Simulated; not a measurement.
Density of states of NaSbSe₂ (P4/mmm, a = 4.153 Å, b = 4.153 Å, c = 5.654 Å, α = 90.00°, β = 90.00°, γ = 90.00°), in states per eV and primitive cell, averaged over bins of 0.4 eV. Computed with DFT r2SCAN, scalar-relativistic, plane waves, PAW.

Cutoff 500 eV; k points 10×10×8 on the computed 4-atom cell (Γ-centred); Gaussian smearing, width 0.10 eV; no spin polarisation.

The cell is relaxed at this level. The states (both spins) are summed by tetrahedra on a 15×15×12 mesh at the self-consistent density. Energies are bin centres; the table starts no lower than −8 eV and ends at 6 eV, or lower where the solved bands end.

It is a metal at this level.

```tsv
E − E_F (eV)	total	Se 4p	Sb 5p	Sb 5s	Se 4s	Na 3s
-7.85	0.19	0.02	0.00	0.12	0.04	0.00
-7.45	0.06	0.00	0.00	0.04	0.01	0.00
-7.05	0.00	0.00	0.00	0.00	0.00	0.00
-6.65	0.00	0.00	0.00	0.00	0.00	0.00
-6.25	0.00	0.00	0.00	0.00	0.00	0.00
-5.85	0.01	0.00	0.00	0.00	0.00	0.00
-5.45	0.60	0.33	0.26	0.00	0.00	0.00
-5.05	0.97	0.54	0.41	0.01	0.01	0.00
-4.65	1.44	0.81	0.58	0.02	0.02	0.00
-4.25	1.82	1.04	0.71	0.03	0.03	0.00
-3.85	1.84	1.10	0.64	0.04	0.04	0.01
-3.45	2.26	1.49	0.58	0.04	0.06	0.07
-3.05	2.22	1.57	0.40	0.05	0.08	0.11
-2.65	2.01	1.46	0.35	0.06	0.04	0.08
-2.25	2.39	1.93	0.29	0.04	0.03	0.07
-1.85	2.12	1.78	0.21	0.05	0.02	0.02
-1.45	3.46	3.00	0.24	0.09	0.02	0.04
-1.05	3.76	3.26	0.25	0.13	0.03	0.04
-0.65	4.14	3.67	0.24	0.13	0.03	0.01
-0.25	0.95	0.67	0.16	0.08	0.02	0.00
0.15	0.25	0.06	0.15	0.01	0.02	0.00
0.55	0.83	0.20	0.54	0.02	0.05	0.01
0.95	1.31	0.32	0.86	0.02	0.07	0.01
1.35	1.19	0.34	0.73	0.03	0.06	0.01
1.75	1.10	0.34	0.64	0.03	0.04	0.01
2.15	0.99	0.33	0.55	0.03	0.04	0.00
2.55	1.01	0.35	0.55	0.03	0.03	0.00
2.95	1.02	0.37	0.55	0.03	0.03	0.00
3.35	1.08	0.39	0.57	0.03	0.02	0.00
3.75	1.45	0.52	0.75	0.02	0.02	0.00
4.15	1.37	0.48	0.66	0.02	0.02	0.00
4.55	1.53	0.41	0.52	0.01	0.01	0.01
4.95	1.54	0.39	0.49	0.01	0.03	0.06
5.35	1.35	0.26	0.30	0.01	0.02	0.11
5.75	1.60	0.22	0.25	0.00	0.03	0.26
```

The columns after the total are the Löwdin projections on the occupied valence shells of the potentials. The rest of the total lies in shells that are empty in the free atom, which aren't projected, and between the atoms.

Spin-orbit coupling is left out, which matters for the bands of heavy elements.

Whether NaSbSe2 exists in this form wasn't checked.

Cost: 1 run of about 2.5 core-minutes, on Arm Neoverse V2 (shared hosts).